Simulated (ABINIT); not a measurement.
A calculation with ABINIT 10.8.3 (patched build) of CuO (ASE script, structure from a P1 CIF):

run.py

```python
import json, os
import numpy as np
from ase.units import GPa
from ase.calculators.abinit import Abinit, AbinitProfile
from ase.io import read

atoms = read('CuO.cif')

profile = AbinitProfile(command='mpirun --bind-to none -np 4 abinit', pp_paths=[os.path.abspath('pseudos')])
params = dict(
    pps='pawxml', xc='PBE',
    chksymtnons=0,
    tolsym=1e-06,
    ecut=707.496,
    pawecutdg=1306.1465,
    pawxcdev=0,
    pawovlp=30,
    kptopt=1,
    ngkpt=[7, 7, 7],
    nshiftk=1,
    shiftk=[0.0, 0.0, 0.0],
    ixc=11,
    nband=45,
    occopt=3,
    tsmear=0.05,
    nstep=100,
    tolvrs=1e-09,
    prtwf=0,
    prtden=0,
)

atoms.calc = Abinit(profile=profile, directory='run', **params)
energy = atoms.get_potential_energy()
forces = atoms.get_forces()
stress = atoms.get_stress()
print(f'energy {energy:.6f} eV')
print('forces (eV/A)')
print(np.round(forces, 5))
print('stress (GPa, Voigt, tension positive)', np.round(stress / GPa, 4))
json.dump(dict(energy=energy, forces=forces.tolist(), stress=stress.tolist(), cell=atoms.cell.tolist(), frac=atoms.get_scaled_positions(wrap=False).tolist()), open('results.json', 'w'))
```

CuO.cif

```cif
data_CuO
_cell_length_a 4.16093700
_cell_length_b 4.16093700
_cell_length_c 3.88764300
_cell_angle_alpha 90.00000000
_cell_angle_beta 90.00000000
_cell_angle_gamma 90.00000000
_space_group_name_H-M_alt 'P1'
_space_group_name_Hall 'P 1'
_space_group_IT_number 1
loop_
_space_group_symop_operation_xyz
'x,y,z'
loop_
_atom_site_label
_atom_site_type_symbol
_atom_site_symmetry_multiplicity
_atom_site_Wyckoff_symbol
_atom_site_fract_x
_atom_site_fract_y
_atom_site_fract_z
_atom_site_occupancy
Cu1 Cu 1 a 0.9775528800 0.9881666000 0.9603305800 1
Cu2 Cu 1 a 0.0396695900 0.5261100300 0.5181672900 1
Cu3 Cu 1 a 0.4811597400 0.9934184900 0.5059234600 1
O1 O 1 a 0.0110367000 0.5028174100 0.9754800000 1
O2 O 1 a 0.4613573800 0.9887535000 0.9867417100 1
O3 O 1 a 0.0292236900 0.0007339600 0.5533569500 1
```

Potentials or basis: JTH PAW PBE v2.0.

Run with:

```console
$ python run.py
```

The cell comes from a database or a generator and needn't be the stable form of this composition.

Q: Write the same calculation in another form: native input, structure from a POSCAR.

A: As run:

run.abi

```
# Pseudopotentials
pp_dirpath "./"
pseudos "Cu.GGA_PBE-JTH.xml, O.GGA_PBE-JTH.xml"

# Structure
structure "poscar:POSCAR"
natom 6
chkprim 0
chksymtnons 0
tolsym 1.0e-6

# Plane-wave basis
ecut 26.0
pawecutdg 48.0
pawxcdev 0
pawovlp 30

# k points
kptopt 1
ngkpt 7 7 7
nshiftk 1
shiftk 0.0 0.0 0.0

# Exchange and correlation
ixc 11

# Bands and occupations
nband 45
occopt 3
tsmear 0.00183747

# SCF cycle
nstep 100
tolvrs 1.0e-9

# Output
iomode 3
prtwf 0
prtden 0
prteig 0
prtebands 0
enunit 1
```

File POSCAR:

```
CuO
1.0
    4.1609370000      0.0000000000      0.0000000000
    0.0000000000      4.1609370000      0.0000000000
    0.0000000000      0.0000000000      3.8876430000
Cu O
3 3
Direct
    0.9775528800      0.9881666000      0.9603305800  Cu
    0.0396695900      0.5261100300      0.5181672900  Cu
    0.4811597400      0.9934184900      0.5059234600  Cu
    0.0110367000      0.5028174100      0.9754800000  O
    0.4613573800      0.9887535000      0.9867417100  O
    0.0292236900      0.0007339600      0.5533569500  O
```

Potentials or basis: JTH PAW PBE v2.0.

The run is started by

```console
$ mpirun --bind-to none -np 4 abinit run.abi > log 2>&1
```

Both were run:

|  | ASE script, structure from a P1 CIF | native input, structure from a POSCAR |
| --- | --- | --- |
| Pressure | 16.5 GPa | 16.5 GPa |
| Largest force | 10.165 eV/Å | 10.165 eV/Å |
| Band gap on the k mesh | none (metal or under the smearing width) | none (metal or under the smearing width) |

Keys that steer only the numerical path or the files written may differ.

Caveat: so large a pressure means that the cell lies far from this level's equilibrium, or that cutoff or potentials fall short; an odd number of electrons without spin polarisation forces a metal; a magnetic or distorted state may lie lower; the run has no spin polarisation; semilocal functionals often make such compounds metallic where correlation or magnetic order opens a gap, which also shifts bond lengths; the atomic spheres overlap.

Cost: of two timed runs behind this (PBE single point; inputs of 6 atoms), the shorter took 7.3 min of wall time and the longer 7.4 min, on 4 MPI ranks of Arm Neoverse V2. The hosts were shared with other jobs, which can slow a run.
